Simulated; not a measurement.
## Y2MgSe4: ²⁵Mg NMR of the central transition

Cell: a computed structure from the Materials Project (it need not be an observed phase), atoms as given.

Space group I-42d (No. 122); a = 8.6072, c = 8.9390 Å.

```
site  Wyckoff  site symmetry       x       y       z
   Y       8d            .2.  0.1314  0.2500  0.6250
  Mg       4a           -4..  0.0000  0.0000  0.0000
  Se      16e              1  0.0661  0.1958  0.3121
```

One atom of each set is listed; the run and its k-mesh use a cell of 14 atoms with edges of 7.55, 7.55, 7.55 Å.

All values are calculated (DFT, r2SCAN, plane waves and PAW, scalar-relativistic, 500 eV cutoff, Γ-centred 5×5×5 k-points, Fermi–Dirac smearing 0.02 eV), not measured.

²⁵Mg has I = 5/2 and Q = 199.4 mb (Pyykkö 2018); at 11.7 T its Larmor frequency is ν₀ = 30.5 MHz. Only the quadrupole interaction is simulated: positions count from each site's isotropic chemical shift, and J coupling is left out, as are shift anisotropy and dipolar coupling, which fast spinning averages.

Simulated pattern of one Mg site (fast magic-angle spinning, Gaussian broadening 1 kHz):

| offset (kHz) | height |
| --- | --- |
| -44.96 | 0 |
| -43.63 | 1 |
| -42.31 | 4 |
| -40.99 | 4 |
| -39.66 | 4 |
| -38.34 | 4 |
| -37.01 | 5 |
| -35.69 | 5 |
| -34.37 | 5 |
| -33.04 | 5 |
| -31.72 | 5 |
| -30.40 | 5 |
| -29.07 | 5 |
| -27.75 | 24 |
| -26.42 | 76 |
| -25.10 | 47 |
| -23.78 | 38 |
| -22.45 | 34 |
| -21.13 | 32 |
| -19.80 | 31 |
| -18.48 | 30 |
| -17.16 | 30 |
| -15.83 | 30 |
| -14.51 | 32 |
| -13.18 | 33 |
| -11.86 | 36 |
| -10.54 | 39 |
| -9.21 | 46 |
| -7.89 | 62 |
| -6.57 | 100 |
| -5.24 | 14 |
| -3.92 | 0 |

Question: Which |C_Q| and η does the pattern imply?

Answer: The pattern spans 37.1 kHz before broadening and its centre of gravity is at -17.3 kHz, which fixes P_Q; the places of the horns and steps fix η. That gives P_Q = 9.38 MHz, |C_Q| = 9.38 MHz and η = 0.00. The sign of C_Q can't be read from the pattern.

An axis of threefold or higher order runs through Mg, so V_zz lies along it and η is zero.

The run behind this (14 atoms in its input) took 2.8 min on one thread of Arm Neoverse V2. The command was `dft run input.yaml --threads 1 --pin off --max-ram 2560MiB --backend cpu --events-out ev --progress --plain --runs-dir out`. The host was shared, and the program was a development build.
